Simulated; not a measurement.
# GaNi3 (I4/mmm): convergence with n extra bands

Aim: find how far n extra bands must go before the results for GaNi3 settle, at r2SCAN. This setting moves, with any that are tied to it; all else stays.

Everything below comes from runs of the program. Logs are shortened: lines on timing, memory, paths and dates and some standing lists are left out, and cuts for length are marked.

## (1) Starting point

Symmetry: I4/mmm, No. 139, tetragonal system. The conventional cell has a = 3.645 Å, b = 3.645 Å, c = 6.657 Å, α = 90.00°, β = 90.00°, γ = 90.00°. Ga (site symmetry 4/mmm) has 12 Ni at 2.47 to 2.58 Å as nearest neighbours. Ni (site symmetry 4/mmm) has 8 Ni at 2.47 Å and 4 Ga at 2.58 Å as nearest neighbours. Ni (site symmetry -4m2) has 4 Ga at 2.47 Å and 8 Ni at 2.47 to 2.58 Å as nearest neighbours.

The cell comes from a database or a generator and needn't be the stable form of this composition.

## (2) With n extra bands 1

Input file input.yaml:

```yaml
crystal:
  lattice:
    - [-1.82261616, 1.82261616, 3.32867006]
    - [1.82261616, -1.82261616, 3.32867006]
    - [1.82261616, 1.82261616, -3.32867006]
  atoms:
    - { symbol: Ga, position: [0.0, 0.0, 0.0] }
    - { symbol: Ni, position: [0.5, 0.5, 0.0], spin: 1.0 }
    - { symbol: Ni, position: [0.25, 0.75, 0.5], spin: 1.0 }
    - { symbol: Ni, position: [0.75, 0.25, 0.5], spin: 1.0 }
hamiltonian:
  xc: r2scan
  pseudopotentials: { kind: paw }
magnetization:
  spin_polarized: true
kpoints:
  mp_grid: { grid: [9, 9, 9] }
scf:
  occupations: { method: fermi_dirac, width: 0.05 }
  n_extra_bands: 1
output:
  forces: true
  stress: true
  eigenvalues: true
```

Potentials or basis: built-in PAW.

On the command line:

```bash
> dft run input.yaml --threads 2 --pin off --max-ram 5632MiB --backend cpu --events-out ev --progress --plain --runs-dir out
```

The program printed:

```text
Warning: the band count 35 (scf.n_extra_bands) hosts the net moment |M| = 3.0000 μB (N_el = 67) but caps the reachable moment at 2·n_bands − N_el = 3.0000 μB, below the 42 bands that the automatic rule leaves for it — a moment growing past the seed, or the majority channel's smearing tail, pins there with fewer empty majority states than that count leaves; raise or omit scf.n_extra_bands unless the cap is intended
Warning: RAYON_NUM_THREADS=2 ignored (pool sized by the plan → 2); use --threads N
scf.n_extra_bands = 1 over 34 filled bands (N_el = 67.0): the run solves 35 bands
Engine: dft, x86_64-unknown-linux-gnu
Pseudopotentials: kind: paw
Pseudopotential: Ga, paw, valence charge 13, recommended cutoff 500 eV (meta_gga), Ga.paw
Pseudopotential: Ni, paw, valence charge 18, recommended cutoff 500 eV (meta_gga), Ni.paw
Functional definition: r2SCAN
  parameter k0 = 0.174
  parameter k1 = 0.065
  parameter a1 = 4.9479
  exchange = r2scan_x(k0 = k0, k1 = k1, a1 = a1)
  correlation = r2scan_c
Crystal: 4 atoms, lattice volume = 44.230 Å³
Basis set: ecut = 500 eV, 1113 PW (Γ), exchange–correlation on 128×128×128 points (64 copies of the dense FFT grid, shifted against one another)
Bands: 35, of which v1, the nominal top of the filled ones, is band 34 counted from 1 (33 counted from 0)
Symmetry: 16 space group operations
Space group: I4/mmm (ITA 139), of the structure as read, at distance tolerance 3.5e-5 Å
Magnetic group: BNS 139.531 (UNI 1191), of the structure as read, at distance tolerance 3.5e-5 Å
k-points: 75 of 729
Non-local potential: Ga, projectors of the file, l = 0: 2, l = 1: 2, l = 2: 3, l = 3: 1
Non-local potential: Ni, projectors of the file, l = 0: 3, l = 1: 2, l = 2: 3, l = 3: 1
PAW form: soft (Blöchl's): semilocal exchange-correlation on the pseudo side does not see the compensation charge
PAW frozen core: Ga, regenerated for the run's functional (the file was generated under x = pbe(κ = 0.804, μ = 0.2195149727645171), c = pbe(β = 0.06672455060314922))
PAW frozen core: Ni, regenerated for the run's functional (the file was generated under x = pbe(κ = 0.804, μ = 0.2195149727645171), c = pbe(β = 0.06672455060314922))
PAW one-centre angular grid: Ga, 590 points (default); XC on 160 Gauss nodes
PAW one-centre angular grid: Ni, 590 points (default); XC on 160 Gauss nodes
Initial density: superposition of atomic densities (chi_scale 0.1, normalization cell)
Starting moments: Σ|m| = 3 μB on 3 of 4 sites
Initial wavefunctions: pseudopotential atomic-orbital guess
Functional: x = r2scan, c = r2scan; τ floored in thin density (d = 2e-4 eV/Å³)
[... 28 lines left out ...]
SCF iter  24: F=—  HF=-21327.144772 eV  |F-HF|=—  |Δ(HF+E_count)|=   5.74e-8  Δρ=4.06e-6 (↑2.27e-6 ↓4.06e-6)  dr2=5.01e-9  dr2_τ=6.01e-11  dr2_m=1.94e-9  M=0.560 μB ∫|m|=0.739 μB  β_m=1.00  ethr=1.17e-11  ⟨swp⟩=2.3  Hψ=10453  notcnv=0  κ⁻¹=1.8e-7(r=8)
SCF iter  25: F=—  HF=-21327.144772 eV  |F-HF|=—  |Δ(HF+E_count)|=   6.68e-8  Δρ=3.79e-6 (↑1.72e-6 ↓3.79e-6)  dr2=1.94e-9  dr2_τ=1.64e-11  dr2_m=2.70e-9  M=0.560 μB ∫|m|=0.739 μB  β_m=1.00  ethr=7.48e-12  ⟨swp⟩=2.2  Hψ=10380  notcnv=0  κ⁻¹=2.8e-6(r=8)
SCF iter  26: F=-21327.144772 eV  HF=-21327.144772 eV  |F-HF|=2.11e-9  |Δ(HF+E_count)|=   5.53e-9  Δρ=1.98e-6 (↑1.29e-6 ↓1.98e-6)  dr2=3.00e-9  dr2_τ=8.31e-12  dr2_m=8.27e-11  M=0.559 μB ∫|m|=0.739 μB  ethr=2.89e-12  ⟨swp⟩=2.3  Hψ=23643  notcnv=0
SCF 1 converged in 26 iterations: F = -21327.144772 eV  dr2 = 3.00e-9
this state was not tested for a lower state beside it, because the mixer in use, unlike msr1, does not test its closes by its own steps (another_mixer; see scf.mixing.algorithm and scf.lower_state_search)
SCF converged after 26 iterations
Magnetization: 0.5592 μB (33.7796 up, 33.2204 down)
Absolute magnetization: 0.7394 μB (∫|ρ↑−ρ↓|, with the PAW one-centre terms)
Spin contamination: 0.0120 ħ² per cell (⟨S²⟩ above its minimum at these occupations)
Per-site moments (μB) at R_I (Å): [(-0.0122028402399347, 1.0181266103662456), (0.31403176735021443, 1.0181266103662456), (0.16102858760714894, 1.0181266103662456), (0.16102858760714897, 1.0181266103662456)]
Free energy (F): -21327.144772 eV
Harris-Foulkes:  -21327.144772 eV  (|F-HF|=2.11e-9)
Internal energy: -21327.106980 eV  (E = F + TS)
E sigma→0 (E₀):  -21327.125876 eV
Entropy (-TS):   -0.037793 eV (-9.448 meV/atom)
Fermi energy:    17.676687 eV
--- Per-component energies (eV) ---
  E_band       = -873.678532
  E_kinetic    = 970.341535
  E_local      = -11995.018566  (includes V_loc(G=0)·N_el)
  E_nonlocal   = 2357.133776
  E_hartree    = 5150.492498
  E_xc         = -300.373985
  E_vxc        = -413.180605  (∫ρ·V_xc dr)
  E_paw        = -6945.360086  (= ΣΔE_a)
  E_vpaw       = -2123.407453  (= ΣTr[D̂ρ^β])
  E_aug_tail   = 0.000668  (compensation charges beyond the density's cutoff)
  E_vtau       = 29.467123  (kinetic-family band-sum trace: ∫τ·v_τ [+ j·A + Jᵃ·Aᵃ] dr)
  E_ewald      = -10562.769543
  E_core_change = -1.553276  (= ΣΔE_core)
  E_smearing   = -0.037793  (= −TS)
  E_closure    = -0.000000  (closes the sum)
  Σ components = -21327.144772   (vs F -21327.144772, Δ=0.00e0)
--- Forces (eV/Å), atoms counted from 1 ---
  atom   1  Ga    -0.00000000     0.00000000     0.00000000
  atom   2  Ni    -0.00000000     0.00000000     0.00000000
  atom   3  Ni    -0.00000000     0.00000000     0.00000000
  atom   4  Ni     0.00000000    -0.00000000     0.00000000
  max |Σ_I F_I| component: 6.94e-18 eV/Å
--- Stress (GPa, compression-positive) ---
       -0.041842       0.000000      -0.000000
        0.000000      -0.041842      -0.000000
       -0.000000       0.000000       1.044428
  P = ⅓ Tr σ = 0.3202 GPa (3.202 kbar)
--- Band table (eV; the first three rows and the last of 150) ---
  k-point 0 ↑: bands = ["-89.1607", "-89.1220", "-89.1205", "-48.1447", "-48.0968", "-48.0968", "-48.0966", "-48.0966", "-48.0515", "-48.0032", "-48.0032", "-47.9952", "2.5807", "2.6098", "2.6098", "2.6172", "2.6289", "6.3045", "13.6589", "13.6704", "14.1262", "14.1262", "14.2100", "15.0447", "15.0447", "15.0688", "16.4137", "16.5786", "16.7849", "16.7849", "16.7895", "16.8894", "17.3830", "19.7046", "23.0781"]
  k-point 1 ↑: bands = ["-89.1594", "-89.1225", "-89.1214", "-48.1466", "-48.1044", "-48.0970", "-48.0937", "-48.0872", "-48.0453", "-48.0129", "-48.0019", "-47.9964", "2.5931", "2.6049", "2.6115", "2.6248", "2.6287", "6.6028", "13.6972", "13.7688", "13.7913", "14.1894", "14.3994", "14.9498", "15.0452", "15.0966", "16.3431", "16.4331", "16.5333", "16.6404", "16.7630", "16.7723", "17.3081", "20.4762", "21.6318"]
  k-point 2 ↑: bands = ["-89.1559", "-89.1238", "-89.1235", "-48.1519", "-48.1194", "-48.0980", "-48.0843", "-48.0630", "-48.0370", "-48.0337", "-48.0007", "-47.9991", "2.5922", "2.6151", "2.6205", "2.6241", "2.6431", "7.4730", "12.9720", "14.0853", "14.1006", "14.3789", "14.5763", "14.6081", "15.0647", "15.1819", "15.6521", "16.2205", "16.4683", "16.4973", "16.5226", "16.6984", "17.2242", "19.8006", "20.3033"]
  k-point 74 ↓: bands = ["-88.8649", "-88.8512", "-88.6351", "-47.8444", "-47.8244", "-47.8230", "-47.8226", "-47.7398", "-47.7382", "-47.5887", "-47.5887", "-47.5187", "2.5542", "2.6083", "2.6093", "2.6116", "2.6352", "9.0365", "10.6977", "13.4387", "14.0334", "14.6308", "14.6830", "14.9869", "15.7051", "16.2613", "16.3109", "16.5162", "16.9071", "16.9309", "17.1385", "17.1460", "17.4811", "17.6963", "17.6985"]
```

Run time: 20 s. Hardware: 2 threads of Intel Xeon 6975P-C (Granite Rapids), shared host; peak memory 0.72 GiB.

What came out:

- Free energy: -21327.1448 eV
- Pressure: 0.3 GPa
- Band gap on the k mesh: none (metal or under the smearing width)
- Net moment: 0.56 μB per cell
- Absolute moment: 0.74 μB per cell
- Site moments: Ga -0.01; Ni +0.31, +0.16 μB

## (3) With n extra bands 2

Changes to input.yaml since step 2:

```diff
@@ -19,3 +19,3 @@
   occupations: { method: fermi_dirac, width: 0.05 }
-  n_extra_bands: 1
+  n_extra_bands: 2
 output:
```

Potentials or basis: built-in PAW.

On the command line:

```bash
> dft run input.yaml --threads 2 --pin off --max-ram 5632MiB --backend cpu --events-out ev --progress --plain --runs-dir out
```

Run time: 17 s. Hardware: 2 threads of Intel Xeon 6975P-C (Granite Rapids), shared host; peak memory 0.7 GiB.

What came out:

```yaml
Free_energy: -21327.1448 eV
Pressure: 0.3 GPa
Band_gap_on_the_k_mesh: none (metal or under the smearing width)
Net_moment: 0.56 μB per cell
Absolute_moment: 0.74 μB per cell
Site_moments: Ga -0.01; Ni +0.31, +0.16 μB
```

## (4) With n extra bands 4

Changes to input.yaml since step 3:

```diff
@@ -19,3 +19,3 @@
   occupations: { method: fermi_dirac, width: 0.05 }
-  n_extra_bands: 2
+  n_extra_bands: 4
 output:
```

On the command line:

```bash
> dft run input.yaml --threads 2 --pin off --max-ram 5632MiB --backend cpu --events-out ev --progress --plain --runs-dir out
```

It took 19 s on 2 threads of Intel Xeon 6975P-C (Granite Rapids), shared host; peak memory 0.73 GiB.

Results:

* Free energy: -21327.1448 eV
* Pressure: 0.3 GPa
* Band gap on the k mesh: none (metal or under the smearing width)
* Net moment: 0.56 μB per cell
* Absolute moment: 0.74 μB per cell
* Site moments: Ga -0.01; Ni +0.31, +0.16 μB

## (5) With n extra bands 8

Changes to input.yaml since step 4:

```diff
@@ -19,3 +19,3 @@
   occupations: { method: fermi_dirac, width: 0.05 }
-  n_extra_bands: 4
+  n_extra_bands: 8
 output:
```

On the command line:

```bash
> dft run input.yaml --threads 2 --pin off --max-ram 5632MiB --backend cpu --events-out ev --progress --plain --runs-dir out
```

It took 20 s on 2 threads of Intel Xeon 6975P-C (Granite Rapids), shared host; peak memory 0.74 GiB.

Results (log left out):

- Free energy: -21327.1448 eV
- Pressure: 0.3 GPa
- Band gap on the k mesh: none (metal or under the smearing width)
- Net moment: 0.56 μB per cell
- Absolute moment: 0.74 μB per cell
- Site moments: Ga -0.01; Ni +0.31, +0.16 μB

## (6) With n extra bands 16

Changes to input.yaml since step 5:

```diff
@@ -19,3 +19,3 @@
   occupations: { method: fermi_dirac, width: 0.05 }
-  n_extra_bands: 8
+  n_extra_bands: 16
 output:
```

Potentials or basis: built-in PAW.

On the command line:

```bash
> dft run input.yaml --threads 2 --pin off --max-ram 5632MiB --backend cpu --events-out ev --progress --plain --runs-dir out
```

Run time: 24 s. Hardware: 2 threads of Intel Xeon 6975P-C (Granite Rapids), shared host; peak memory 0.79 GiB.

The run converged. Its results:

* Free energy: -21327.1448 eV
* Pressure: 0.3 GPa
* Band gap on the k mesh: none (metal or under the smearing width)
* Net moment: 0.56 μB per cell
* Absolute moment: 0.74 μB per cell
* Site moments: Ga -0.01; Ni +0.31, +0.16 μB

## (7) With n extra bands 32

Changes to input.yaml since step 6:

```diff
@@ -19,3 +19,3 @@
   occupations: { method: fermi_dirac, width: 0.05 }
-  n_extra_bands: 16
+  n_extra_bands: 32
 output:
```

On the command line:

```bash
> dft run input.yaml --threads 2 --pin off --max-ram 5632MiB --backend cpu --events-out ev --progress --plain --runs-dir out
```

It took 31 s on 2 threads of Intel Xeon 6975P-C (Granite Rapids), shared host; peak memory 0.84 GiB.

The run converged. Its results:

```yaml
Free_energy: -21327.1448 eV
Pressure: 0.3 GPa
Band_gap_on_the_k_mesh: none (metal or under the smearing width)
Net_moment: 0.56 μB per cell
Absolute_moment: 0.74 μB per cell
Site_moments: Ga -0.01; Ni +0.31, +0.16 μB
```

## (8) Result

```tsv
n extra bands	energy less the tightest run, at zero smearing (meV/atom)	SCF cycles	CPU time (s)	peak memory (GiB)
1	0.00	26	39	0.72
2	0.00	21	32	0.7
4	0.00	23	36	0.73
8	0.00	22	39	0.74
16	0.00	25	47	0.79
32	0.00	25	62	0.84
```

Against the tightest run, the energy stays within 1 meV/atom from 1 on. The tightest run that finished is the yardstick and may itself not be fully converged.

Caveats: the magnetic or orbital state may not be the lowest; the PAW data sets come from PBE, with cores solved anew for the run's functional, which leaves a small shift of forces and pressure.
